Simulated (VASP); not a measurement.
Here is a VASP 6.6.1 calculation.

Contents of INCAR:

```
SYSTEM = MgSe
  ALGO = Normal
  EDIFF = 1E-6
  ENCUT = 520
  GGA = PE
  ISIF = 2
  ISMEAR = 0
  LASPH = .True.
  LCHARG = .True.
  LELF = .True.
  LREAL = .False.
  LVHAR = .True.
  LWAVE = .False.
  NBANDS = 16
  NELM = 100
  PREC = Accurate
  SIGMA = 0.02
```

Contents of KPOINTS:

```
k-points
0
Gamma
  8 8 6
  0 0 0
```

POSCAR

```
MgSe
1.0
    2.6441643979      2.6441643979      0.0000000000
   -2.6441643979      2.6441643979      0.0000000000
    0.0000000000      0.0000000000      5.6408840489
Mg Se
2 2
Direct
    0.0000000000      0.0000000000      0.0000000000
    0.5000000000      0.5000000000      0.5000000000
    0.5000000000      0.5000000000      0.0000000000
    0.0000000000      0.0000000000      0.5000000000
```

Potentials or basis: VASP PAW PBE potentials, release 64 (Mg, Se).

Launch:

```bash
$ cat potpaw_PBE.64/Mg/POTCAR potpaw_PBE.64/Se/POTCAR > POTCAR
$ mpirun -np 1 vasp_std > vasp.out
```

Problem. Predict the band gap on the k mesh.

Solution. 1.60 eV.

Problem. Predict the pressure.

Solution. 4.4 GPa.

Stress tensor (GPa, compression positive):
```
6.59 0.00 0.00
0.00 6.59 0.00
0.00 0.00 0.03
```

A k mesh can miss the band edges.

Timing: the PBE single point behind this (4 atoms in its input) took 34 s (wall time) on one MPI rank of Intel Xeon Platinum 8488C (Sapphire Rapids). The host was shared with other jobs.
